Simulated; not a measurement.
**Notes on Sc3FeC4**

```
Fe Sc C
1.0
     0.00000    4.45119    0.00000
     3.42225    0.00000    0.00000
     1.71113    2.22560   -6.14373
Fe Sc C
1 3 4
Direct
  0.00000 0.50000 0.00000
  0.50000 0.00000 0.00000
  0.81111 0.81111 0.37778
  0.18889 0.18889 0.62222
  0.45980 0.62520 0.74960
  0.79060 0.62520 0.74960
  0.54020 0.37480 0.25040
  0.20940 0.37480 0.25040
```

Method: PBE, no spin polarisation; PAW, plane waves to 420 eV, 7×7×7 Γ-centred mesh, fermi-dirac occupations (width 0.1 eV), atoms fixed.

Problem. Is the cell too large or too small?

Solution. The pressure is -9.2 GPa (compression positive), so with the atoms held at these fractions the cell would first shrink. The principal stresses -12.6, -8.8, -6.3 GPa differ, so its shape would change too.

Problem. Is there a gap?

Solution. It is a metal, with about 3.8 states/eV a cell as the mean within 0.25 eV of the Fermi level, mostly Fe d (49 %), C p (24 %) and Sc d (23 %).

Problem. Is it stable against the elements?

Solution. -0.42 eV an atom against the elements' usual phases (free molecules for gases, crystals otherwise, with no correction for O₂ or N₂), so it is bound against them; other compounds may still compete. Relaxing would lower it.

Problem. Describe some of the short contacts.

Solution. C–C at 1.47 Å: least valence density 1.71 e/Å³ and ELF 0.88 there. Fe–C at 2.14 Å: least valence density 0.53 e/Å³ and ELF 0.29 there. Sc–C at 2.40 Å: least valence density 0.31 e/Å³ and ELF 0.20 there. These are pseudo-fields; inside the PAW spheres they differ from the all-electron ones.

Problem. Where is the largest force?

Solution. The largest is on C7 (and as large on other atoms): 0.55 eV/Å, components (0.00, -0.51, 0.21). It makes 23° with the line to a nearest neighbour, C8 at 1.47 Å, pointing towards it.

Origin: a database entry at a rescaled volume. Caveats: no spin polarisation, so a magnetic state may lie lower.

Cost: the run behind this (8 atoms in its input) needed 2.1 min on one thread (processor not recorded). The command was `dft run input.yaml --threads 1 --pin off --max-ram 2560MiB --backend cpu --events-out ev --progress --plain --runs-dir out`. The program was a development build.
